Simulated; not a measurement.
Band structure of CuI

```
CELL_PARAMETERS angstrom
4.31000 0.00000 0.00000
-2.15500 3.73257 0.00000
0.00000 0.00000 7.09000
ATOMIC_POSITIONS crystal
Cu 0.33333 0.66667 0.00000
Cu 0.66667 0.33333 0.50000
I 0.33333 0.66667 0.38500
I 0.66667 0.33333 0.88500
```

Atoms are numbered in the order listed.

The geometry is COD entry 9008867, unchecked; take it as a test cell.

No spin–orbit coupling, which matters for the heavy atoms here.

Theory: DFT, LDA, all-electron LAPW, scalar-relativistic.

Numerical set-up: a Γ-centred 10×10×5 k mesh, Fermi–Dirac smearing of 0.05 eV, basis error target 0.5 meV/atom, no spin polarisation.

Points in fractions of the reciprocal vectors of this cell: Γ (0, 0, 0), M (0.5, 0, 0), K (0.333, 0.333, 0), A (0, 0, 0.5), L (0.5, 0, 0.5), H (0.333, 0.333, 0.5). The path runs Γ–M–K–Γ–A–L–H–A–L. Energies are in eV from the top of the valence band; (×n) counts levels within 4 meV of each other, which need not be degenerate by symmetry.

Is there a gap, and where are the band edges?

0.92 eV, direct at Γ.

List the levels between -20 and 5 eV at the symmetry points.


Γ: -13.95, -13.45, -5.35, -3.63 (×2), -3.59 (×2), -3.42, -1.89 (×2), -1.79 (×2), -1.73, -0.61 (×2), -0.16, 0.00 (×2), 0.92, 1.78, 4.85 (×2)
M: -13.43, -13.26, -5.40, -5.04, -4.16, -3.71, -3.61, -3.54, -1.93, -1.91, -1.84, -1.78, -1.76, -1.75, -1.56, -1.47, -0.95, -0.77, 2.57, 2.76, 4.01
K: -13.30 (×2), -4.90 (×2), -4.57, -4.08, -3.82 (×2), -2.00, -1.93 (×2), -1.92, -1.69, -1.57 (×2), -1.31, -1.26 (×2), 3.44, 4.21 (×2)
A: -13.72 (×2), -4.45 (×2), -3.62 (×4), -1.83 (×4), -1.27 (×2), -0.33 (×4), 2.09 (×2)
L: -13.34 (×2), -5.47 (×2), -3.62 (×2), -3.58 (×2), -1.82 (×2), -1.81 (×2), -1.78 (×2), -1.14 (×2), -1.13 (×2), 2.45 (×2), 3.86 (×2)
H: -13.29 (×2), -5.24 (×2), -4.34 (×2), -3.40 (×2), -1.96 (×2), -1.78 (×2), -1.65 (×2), -1.55 (×2), -1.05 (×2), 3.16 (×2)

Kohn–Sham gaps of semilocal functionals usually fall short of measured ones.

Time and hardware: the run behind this (4 atoms in its input) took 5.3 min of wall time on one thread of Arm Neoverse V2, with a peak memory of 0.7 GiB. The command was `dft run input.yaml --threads 1 --pin off --max-ram 4096MiB --backend cpu --events-out ev --progress --plain --runs-dir out`. The host was shared, and the program was a development build.
